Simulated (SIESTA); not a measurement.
**TiClO under changes of volume**

One of the cells (17.144 Å³/atom); the others are scaled copies at fixed shape and fractional positions:

```
Ti Cl O
1.0
     3.38000    0.00000    0.00000
     0.00000    3.79000    0.00000
     0.00000    0.00000    8.03000
Ti Cl O
2 2 2
Direct
  0.50000 0.00000 0.87800
  0.00000 0.50000 0.12200
  0.00000 0.00000 0.68000
  0.50000 0.50000 0.32000
  0.00000 0.00000 0.06500
  0.50000 0.50000 0.93500
```

- Program: SIESTA 5.4.2
- Functional: LDA
- Potentials or basis: PseudoDojo 0.4 standard (LDA files)
- Basis: DZP (energy shift 0.003 Ry; two zetas on semicore shells)
- Grid cutoff: 800 Ry
- Energy shift: 0.003 Ry
- k mesh: 6 × 5 × 3
- Occupations: fermi-dirac, width 0.05 eV
- Spin: no spin polarisation

```tsv
volume (Å³/atom)	energy over the lowest point (meV/atom)	pressure (GPa)	largest force (eV/Å)
16.116	3.98	3.4	1.778
16.459	0.00	0.6	1.791
16.801	1.68	-1.9	1.802
17.144	8.36	-4.1	1.809
17.487	?	?	?
17.830	34.84	-7.9	1.814
18.173	53.74	-9.5	1.814
```

What does the run at 17.487 Å³/atom give?

Energy over the lowest point 19.59 meV/atom; pressure -6.1 GPa; largest force 1.813 eV/Å.

Worked out: A Birch-Murnaghan fit of order 3 (a polynomial in V^(-2/3)) to the other rows has its minimum at 16.52 Å³/atom with B0 = V·E''(V) = 124 GPa and B' = 4.3 at fixed shape and positions, which overstates the stiffness. It gives 19.58 meV/atom at 17.487 Å³/atom, against the run's 19.59, and -dE/dV = -6.2 GPa, against -6.1.

Energies are extrapolated to zero smearing.

Caveats: the cell's inner coordinates are idealised or old, which leaves forces on the atoms; the basis of atomic orbitals isn't converged, which shifts pressures, moduli and gaps.

Run times: 7 timed runs behind this (LDA single point; inputs of 6 atoms) took 54 to 60 s of wall time each (median 57 s), on one thread of AMD EPYC 9B45 (Zen 5). Launch command of the longest: `siesta < TiClO.fdf > TiClO.out 2>&1`. The hosts were shared, so the times are rough.
